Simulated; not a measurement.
**Calculated with an electronic-structure code: Nb₃Sb, settings compared**

Run with:

```bash
dft run input.yaml --threads 1 --pin off --max-ram 2560MiB --backend cpu --events-out ev --progress --plain --runs-dir out
```

The input file (plane waves):

```yaml
crystal:
  lattice:
    - [5.348134, 0.0, 0.0]
    - [0.0, 5.348134, 0.0]
    - [0.0, 0.0, 5.348134]
  atoms:
    - { symbol: Sb, position: [0.0, 0.0, 0.0] }
    - { symbol: Sb, position: [0.5, 0.5, 0.5] }
    - { symbol: Nb, position: [0.25, 0.0, 0.5] }
    - { symbol: Nb, position: [0.5, 0.75, 0.0] }
    - { symbol: Nb, position: [0.75, 0.0, 0.5] }
    - { symbol: Nb, position: [0.5, 0.25, 0.0] }
    - { symbol: Nb, position: [0.0, 0.5, 0.75] }
    - { symbol: Nb, position: [0.0, 0.5, 0.25] }
  symmetry: { tolerance: 0.0003 }
kpoints:
  mp_grid: { grid: [4, 4, 4], shift: [0, 0, 0] }
magnetization:
  spin_polarized: false
scf:
  occupations: { method: fermi_dirac, width: 0.0131 }
hamiltonian:
  pseudopotentials: { kind: paw }
  xc: pbesol
basis:
  ecutwfc: 420
output:
  forces: true
  stress: true
  eigenvalues: true
```

Origin of the cell: a database entry, scaled a little.

Output of this run (shortened):

```
Pseudopotentials: kind: paw
Pseudopotential: Sb, paw, valence charge 15, recommended cutoff 420 eV (normal), Sb.paw
Pseudopotential: Nb, paw, valence charge 13, recommended cutoff 420 eV (normal), Nb.paw
Functional definition: PBEsol
  exchange = pbesol_x
  correlation = pbesol_c
Crystal: 8 atoms, lattice volume = 152.970 Å³
Basis set: ecut = 420 eV, 2945 PW (Γ), exchange–correlation on 72×72×72 points (8 copies of the dense FFT grid, shifted against one another)
Bands: 65, of which v1, the nominal top of the filled ones, is band 54 counted from 1 (53 counted from 0)
Symmetry: 48 space group operations
Space group: Pm-3n (ITA 223), of the structure as read, at distance tolerance 1.6e-3 Å
k-points: 10 of 64
[… 4 lines left out …]
Initial density: superposition of atomic densities (neutral atoms: chi_scale 0, normalization atom), corrected by the library's trained network
Functional: x = pbesol(κ = 0.804, μ = 0.123457), c = pbesol(β = 0.046)
SCF iter   1: F=—  HF=-39791.323716 eV  Δρ=6.95e-3  dr2=6.63e-2  defer=2
SCF iter   2: F=—  HF=-39791.306047 eV  Δρ=3.79e-3  dr2=2.01e-2  defer=48
SCF iter   3: F=—  HF=-39791.299100 eV  Δρ=4.64e-4  dr2=3.08e-4  defer=38
SCF iter   4: F=—  HF=-39791.299028 eV  Δρ=9.02e-5  dr2=1.04e-5  defer=38
SCF iter   5: F=—  HF=-39791.299183 eV  Δρ=2.03e-5  dr2=7.12e-7  defer=38
SCF iter   6: F=-39791.299183 eV  HF=-39791.299183 eV  Δρ=3.48e-6  dr2=1.44e-8
SCF 1 converged in 6 iterations: F = -39791.299183 eV  dr2 = 1.44e-8
SCF converged after 6 iterations
Free energy (F): -39791.299183 eV
Harris-Foulkes:  -39791.299183 eV  (|F-HF|=5.11e-9)
Internal energy: -39791.297573 eV  (E = F + TS)
E sigma→0 (E₀):  -39791.298378 eV
Entropy (-TS):   -0.001610 eV (-0.201 meV/atom)
Fermi energy:    16.845373 eV
--- Per-component energies (eV) ---
  E_band       = -633.745249
  E_kinetic    = 2779.065458
  E_local      = -6776.445032  (includes V_loc(G=0)·N_el)
  E_nonlocal   = 1464.771789
  E_hartree    = 2509.352543
  E_xc         = -1320.310037
  E_vxc        = -1466.690914  (∫ρ·V_xc dr)
  E_paw        = -27113.436227  (= ΣΔE_a)
  E_vpaw       = -1653.148434  (= ΣTr[D̂ρ^β])
  E_aug_tail   = 0.000036  (compensation charges beyond the density's cutoff)
  E_ewald      = -11336.092069
  E_core_change = 1.795968  (= ΣΔE_core)
  E_smearing   = -0.001610  (= −TS)
  Σ components = -39791.299183   (vs F -39791.299183, Δ=0.00e0)
--- Forces (eV/Å), atoms counted from 1 ---
  atom   1  Sb     0.000000     0.000000     0.000000
  atom   2  Sb     0.000000    -0.000000     0.000000
  atom   3  Nb     0.000000     0.000000     0.000000
  atom   4  Nb    -0.000000     0.000000     0.000000
  atom   5  Nb     0.000000    -0.000000     0.000000
  atom   6  Nb     0.000000    -0.000000     0.000000
  atom   7  Nb    -0.000000     0.000000     0.000000
  atom   8  Nb    -0.000000     0.000000    -0.000000
  max |Σ_I F_I| component: 1.11e-17 eV/Å
--- Stress (GPa, compression-positive) ---
      -10.326850       0.000000       0.000000
        0.000000     -10.326850       0.000000
        0.000000       0.000000     -10.326850
  P = ⅓ Tr σ = -10.3268 GPa (-103.268 kbar)
```

The same input was run again with these changes:

1. `scf.lower_state_search` default → light; `kpoints.mp_grid.grid` [4, 4, 4] → [2, 2, 2]
2. `hamiltonian.xc` pbesol → rpbe
3. `basis.ecutrho_ratio` default → 6; `accuracy` default → medium
4. `scf.n_extra_bands` default → 8

```csv
run,end,SCF iterations,P (GPa),max force component (eV/Å),moment (μB),ΔE(σ→0) (meV/atom)
base,converged,6,-10.33,0.000,–,0
1,converged,6,-8.61,0.000,–,135.78
2,converged,6,-2.22,0.000,–,–
3,converged,6,-10.33,0.000,–,0.00
4,converged,6,-10.33,0.000,–,0.00
```

Energies are compared only where functional, datasets, charge and starting cell are the same.

Not properties of the system: run 1 (too coarse or loose: `kpoints.mp_grid.grid` = [2, 2, 2]).

Caveats of the base run: no moments, though an odd count or open d shells may carry them; no spin-orbit coupling, though heavy elements are present.

Run 1: the k mesh is coarse if the cell is a metal.
Run 2: forces of this functional can be a tenth off on datasets made under PBE.

The base run ran for 6.3 s on 1 thread of Arm Neoverse V1, with other jobs on the host, peak memory 0.41 GiB, from the program's own first density.
